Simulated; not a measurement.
The system is NbRu.

```xyz
2
Lattice="3.1840 0.0000 0.0000 0.0000 3.1840 0.0000 0.0000 0.0000 3.1840" Properties=species:S:1:pos:R:3 pbc="T T T"
Ru    1.5920    1.5920    1.5920
Nb    0.0000    0.0000    0.0000
```

| Quantity | Value |
| --- | --- |
| Program | unnamed code |
| Task | relaxation of cell and atoms |
| Functional | RPBE |
| Dispersion | D3(BJ) |
| Potentials or basis | built-in PAW |
| Cutoff | 420 eV (not typed: the program's choice for these potentials) |
| k mesh | 8 × 8 × 8 |
| Occupations | fermi-dirac, width 0.05 eV |
| Spin | no spin polarisation |

At the start: volume 16.14 Å³/atom.

**Question.** Where does the relaxation end?

**Answer.** It ends after 5 steps and the volume is 13.67 Å³/atom (-15.3 %); space group Pm-3m (No. 221, to 0.05 Å).

Step by step:
```csv
step,energy change (eV),largest force (eV/Å),volume (Å³)
1,0.0000,0.0000,32.28
2,-0.7334,0.0000,27.78
3,-0.7407,0.0000,27.20
4,-0.7414,0.0000,27.34
5,-0.7384,0.0000,27.34
```

Final structure:
```yaml
crystal:
  lattice:
    - [3.01254, 0.00000, 0.00000]
    - [0.00000, 3.01254, 0.00000]
    - [0.00000, 0.00000, 3.01254]
  atoms:
    - { symbol: Ru, position: [0.50000, 0.50000, 0.50000] }
    - { symbol: Nb, position: [0.00000, 0.00000, 0.00000] }
```

Caveat: the volume moved by over 15 %; the plane-wave basis is chosen anew once the cell has moved, so the energies of steps on either side of that aren't comparable; the volume moved by -15 % from the deposited cell, more than functionals usually miss; pairwise dispersion overbinds metals, which lowers pressure and volume; the PAW data sets come from PBE, with cores solved anew for the run's functional, which leaves a small shift of forces and pressure.

Timing: the RPBE+D3(BJ) cell relaxation behind this (2 atoms in its input) took 4.3 s (wall time) on 2 threads of Arm Neoverse V1, with a peak memory of 0.31 GiB. The command was `dft run input.yaml --threads 2 --pin off --max-ram 5632MiB --backend cpu --events-out ev --progress --plain --runs-dir out`. The host was shared with other jobs. The program was a development build.
